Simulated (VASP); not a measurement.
# LiBr: convergence, band structure

LiBr, Fm-3m (no. 225), 2 atoms in the cell. LDA; PAW potentials Br, Li_sv (LDA set). VASP 6.6.1.

Wanted: band energies at the path's corners within 0.02 eV; gap on the path within 0.01 eV.

What the run is for: bands; Route: fixed density (ICHARG 11).

Band energies at the path's corners: the two highest filled and two next bands alone, counted from the valence top.

POSCAR:
```
LiBr
1.0
    0.0000000000      2.7506500000      2.7506500000
    2.7506500000      0.0000000000      2.7506500000
    2.7506500000      2.7506500000      0.0000000000
Br Li
1 1
Direct
    0.5000000000      0.5000000000      0.5000000000
    0.0000000000      0.0000000000      0.0000000000
```

The series start from Plane-wave cutoff (eV): 580; k-point mesh: 6 × 6 × 6; k points a path segment: 12; Precision mode (PREC): Accurate; Bands in all (NBANDS): 17; Electronic threshold (eV): 1e-6. Each series keeps the choices made before it, and each single choice may use up half of a tolerance. Times cover all steps of a run.

## Plane-wave cutoff (eV)

| Plane-wave cutoff (eV) | Band energies at the path's corners, largest deviation (eV) | Gap on the path (eV) |
|---|---|---|
| 400 | 0.193 | 4.760 |
| 500 | 0.018 | 4.660 |
| 580 | 0.011 | 4.658 |
| 650 | 0.008 | 4.657 |
| 800 (reference) | 0.000 | 4.652 |

Chosen: 800; the next looser run is off by more than half of the tolerance, so convergence isn't shown beyond this value.

## k-point mesh

| k-point mesh | Band energies at the path's corners, largest deviation (eV) | Gap on the path (eV) | Time (s) |
|---|---|---|---|
| 2 × 2 × 2 | 0.233 | 4.481 | 51 |
| 3 × 3 × 3 | 0.042 | 4.620 | 65 |
| 4 × 4 × 4 | 0.008 | 4.645 | 46 |
| 5 × 5 × 5 | 0.001 | 4.651 | 41 |
| 6 × 6 × 6 | 0.001 | 4.652 | 56 |
| 7 × 7 × 7 | 0.001 | 4.652 | 50 |
| 9 × 9 × 9 | 0.001 | 4.652 | 58 |
| 11 × 11 × 11 (reference) | 0.000 | 4.652 | 74 |

Chosen: 5 × 5 × 5, the loosest value from which every tighter one stays within half of the tolerance.

## k points a path segment

| k points a path segment | Band energies at the path's corners, largest deviation (eV) | Gap on the path (eV) | Time (s) |
|---|---|---|---|
| 5 | 0.001 | 4.650 | 29 |
| 8 | 0.002 | 4.652 | 49 |
| 12 | 0.001 | 4.651 | 41 |
| 20 | 0.000 | 4.650 | 88 |
| 32 (reference) | 0.000 | 4.650 | 140 |

Chosen: 5.

## Precision mode (PREC)

| Precision mode (PREC) | Band energies at the path's corners, largest deviation (eV) | Gap on the path (eV) | Time (s) |
|---|---|---|---|
| SingleN | 0.000 | 4.650 | 16 |
| Normal | 0.000 | 4.650 | 16 |
| Accurate (reference) | 0.000 | 4.650 | 29 |

Chosen: SingleN.

## Bands in all (NBANDS)

| Bands in all (NBANDS) | Band energies at the path's corners, largest deviation (eV) | Gap on the path (eV) | Time (s) |
|---|---|---|---|
| 7 | 0.000 | 4.650 | 7.3 |
| 8 | 0.000 | 4.650 | 8.1 |
| 9 | 0.000 | 4.650 | 11 |
| 11 | 0.000 | 4.650 | 10 |
| 17 | 0.000 | 4.650 | 16 |
| 27 (reference) | 0.000 | 4.650 | 24 |

Chosen: 7.

## Electronic threshold (eV)

| Electronic threshold (eV) | Band energies at the path's corners, largest deviation (eV) | Gap on the path (eV) | Time (s) |
|---|---|---|---|
| 0.001 | 0.001 | 4.650 | 6.5 |
| 0.0001 | 0.001 | 4.650 | 6.5 |
| 1e-5 | 0.000 | 4.650 | 8.1 |
| 1e-6 | 0.000 | 4.650 | 7.3 |
| 1e-7 (reference) | 0.000 | 4.650 | 9.8 |

Chosen: 0.001.

## All choices together

| Input | Band energies at the path's corners, largest deviation (eV) | Gap on the path (eV) | Time (s) |
|---|---|---|---|
| the program's defaults (naive) | 0.010 | 4.654 | 13 |
| chosen settings | 0.003 | 4.650 | 6.5 |
| reference settings throughout | 0.000 | 4.651 | 205 |

The chosen settings stay within the tolerance of the reference run, but the reference itself isn't shown to be converged in: Plane-wave cutoff (eV).

## The input

INCAR.step1:
```
SYSTEM = LiBr
ALGO     = Normal         ! electronic algorithm
EDIFF    = 0.001          ! SCF threshold, eV
EFERMI   = MIDGAP       
ENCUT    = 800            ! plane-wave cutoff, eV
GGA      = CA             ! functional
GGA_COMPAT= .FALSE.      
ISMEAR   = 0              ! smearing method
LASPH    = .TRUE.         ! aspherical terms in the spheres
LCHARG   = .TRUE.         ! write CHGCAR
LREAL    = .FALSE.        ! projectors in reciprocal space
LWAVE    = .FALSE.        ! write WAVECAR
NBANDS   = 7              ! bands
NELM     = 120            ! most SCF steps
PREC     = SingleN        ! precision mode
SIGMA    = 0.03           ! smearing width, eV
```

INCAR.step2, as INCAR.step1 but for:
```
- LCHARG = .TRUE.
+ ICHARG = 11
+ LCHARG = .FALSE.
```

KPOINTS.step1:
```
Automatic mesh
0
Gamma
  5 5 5
  0 0 0
```

KPOINTS.step2:
```
path GXWKGLUWLK,UX
5
line-mode
reciprocal
 0.0000000000  0.0000000000  0.0000000000  G
 0.5000000000  0.0000000000  0.5000000000  X

 0.5000000000  0.0000000000  0.5000000000  X
 0.5000000000  0.2500000000  0.7500000000  W

 0.5000000000  0.2500000000  0.7500000000  W
 0.3750000000  0.3750000000  0.7500000000  K

 0.3750000000  0.3750000000  0.7500000000  K
 0.0000000000  0.0000000000  0.0000000000  G

 0.0000000000  0.0000000000  0.0000000000  G
 0.5000000000  0.5000000000  0.5000000000  L

 0.5000000000  0.5000000000  0.5000000000  L
 0.6250000000  0.2500000000  0.6250000000  U

 0.6250000000  0.2500000000  0.6250000000  U
 0.5000000000  0.2500000000  0.7500000000  W

 0.5000000000  0.2500000000  0.7500000000  W
 0.5000000000  0.5000000000  0.5000000000  L

 0.5000000000  0.5000000000  0.5000000000  L
 0.3750000000  0.3750000000  0.7500000000  K

 0.6250000000  0.2500000000  0.6250000000  U
 0.5000000000  0.0000000000  0.5000000000  X
```

Commands (each step's output is kept before the next begins):
```
cat potpaw_LDA.64/Br/POTCAR potpaw_LDA.64/Li_sv/POTCAR > POTCAR
cp INCAR.step1 INCAR
cp KPOINTS.step1 KPOINTS
mpirun -np 1 vasp_std > vasp.out
cp INCAR.step2 INCAR
cp KPOINTS.step2 KPOINTS
mpirun -np 1 vasp_std > vasp.out
```

The naive input happens to agree within the tolerance here, in 13 s.

Limits: LDA gaps are mostly well below measured ones; 5 points a segment give these numbers, but are too few to draw the bands.

The chosen input took VASP 6.6.1 6.5 s on 1 core (Intel Xeon Platinum 8488C (Sapphire Rapids)), a shared host.
